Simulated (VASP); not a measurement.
A run of VASP 6.6.1 is set up as follows.

POSCAR

```
MgSi2
1.0
    1.8776210973      1.0840450460      4.7485237917
   -1.8776210973      1.0840450460      4.7485237917
    0.0000000000     -2.1680900920      4.7485237917
Si Mg
2 1
Direct
    0.2970690000      0.2970690000      0.2970690000
    0.7029310000      0.7029310000      0.7029310000
    0.5000000000      0.5000000000      0.5000000000
```

INCAR.step1

```
PREC = Accurate
ENCUT = 450
EDIFF = 1E-7
ISMEAR = -1
SIGMA = 0.05
LREAL = F
LASPH = T
NELM = 100
ALGO = Normal
ISIF = 2
LWAVE = F
LCHARG = T
NBANDS = 12
```

KPOINTS.step1

```
regular mesh
0
Gamma
  8 8 8
```

INCAR.step2

```
PREC = Accurate
ENCUT = 450
EDIFF = 1E-7
ISMEAR = 0
SIGMA = 0.05
LREAL = F
LASPH = T
NELM = 100
ALGO = Normal
ISIF = 2
LWAVE = F
LCHARG = F
NBANDS = 12
ICHARG = 11
```

Contents of KPOINTS.step2:

```
path GLB1,BZGX,QFP1Z,LP
20
line-mode
reciprocal
 0.0000000000  0.0000000000  0.0000000000  G
 0.5000000000  0.0000000000  0.0000000000  L

 0.5000000000  0.0000000000  0.0000000000  L
 0.5000000000  0.2014111744 -0.2014111744  B1

 0.7985888256  0.5000000000  0.2014111744  B
 0.5000000000  0.5000000000  0.5000000000  Z

 0.5000000000  0.5000000000  0.5000000000  Z
 0.0000000000  0.0000000000  0.0000000000  G

 0.0000000000  0.0000000000  0.0000000000  G
 0.3507055872  0.0000000000 -0.3507055872  X

 0.6492944128  0.3507055872  0.0000000000  Q
 0.5000000000  0.5000000000  0.0000000000  F

 0.5000000000  0.5000000000  0.0000000000  F
 0.6492944128  0.6492944128  0.2014111744  P1

 0.6492944128  0.6492944128  0.2014111744  P1
 0.5000000000  0.5000000000  0.5000000000  Z

 0.5000000000  0.0000000000  0.0000000000  L
 0.7985888256  0.3507055872  0.3507055872  P
```

Potentials or basis: VASP PAW LDA potentials, release 64 (Si, Mg).

Launch:

```bash
$ cat potpaw_LDA.64/Si/POTCAR potpaw_LDA.64/Mg/POTCAR > POTCAR
$ cp INCAR.step1 INCAR
$ cp KPOINTS.step1 KPOINTS
$ mpirun -np 1 vasp_std > vasp.out
$ cp INCAR.step2 INCAR
$ cp KPOINTS.step2 KPOINTS
$ mpirun -np 1 vasp_std > vasp.out
```

Estimate the band gap along the path.

none (metal or under the smearing width).

Levels at the corners of the path, in eV from the Fermi level:
| point | band 3 | band 4 | band 5 | band 6 | band 7 | band 8 |
| --- | --- | --- | --- | --- | --- | --- |
| Γ | -3.28 | -0.73 | -0.73 | 1.81 | 3.09 | 3.09 |
| L | -3.37 | -2.29 | -1.44 | 0.03 | 0.62 | 2.37 |
| L | -3.37 | -2.29 | -1.44 | 0.03 | 0.62 | 2.37 |
| B1 | -4.77 | -3.92 | -1.96 | 0.55 | 2.98 | 3.81 |
| B | -4.77 | -3.92 | -1.96 | 0.55 | 2.98 | 3.81 |
| Z | -0.74 | -0.74 | 1.68 | 1.78 | 2.53 | 2.53 |
| Z | -0.74 | -0.74 | 1.68 | 1.78 | 2.53 | 2.53 |
| Γ | -3.28 | -0.73 | -0.73 | 1.81 | 3.09 | 3.09 |
| Γ | -3.28 | -0.73 | -0.73 | 1.81 | 3.09 | 3.09 |
| X | -4.87 | -3.16 | -2.76 | 0.96 | 1.82 | 4.92 |
| Q | -4.87 | -3.16 | -2.76 | 0.96 | 1.82 | 4.92 |
| F | -4.23 | -3.28 | -2.53 | 0.56 | 4.00 | 4.18 |
| F | -4.23 | -3.28 | -2.53 | 0.56 | 4.00 | 4.18 |
| P1 | -4.77 | -2.44 | -2.15 | 0.73 | 2.61 | 3.62 |
| P1 | -4.77 | -2.44 | -2.15 | 0.73 | 2.61 | 3.62 |
| Z | -0.74 | -0.74 | 1.68 | 1.78 | 2.53 | 2.53 |
| L | -3.37 | -2.29 | -1.44 | 0.03 | 0.62 | 2.37 |
| P | -4.77 | -2.44 | -2.15 | 0.73 | 2.61 | 3.62 |

Caveat: the log is that of the step along the path at fixed density, whose energy, stress, charges and moments have no meaning.

Time and hardware: the LDA band structure behind this (3 atoms in its input) needed 83 s (wall time) on one MPI rank of Intel Xeon Platinum 8488C (Sapphire Rapids). The host was shared with other jobs, which can slow a run.
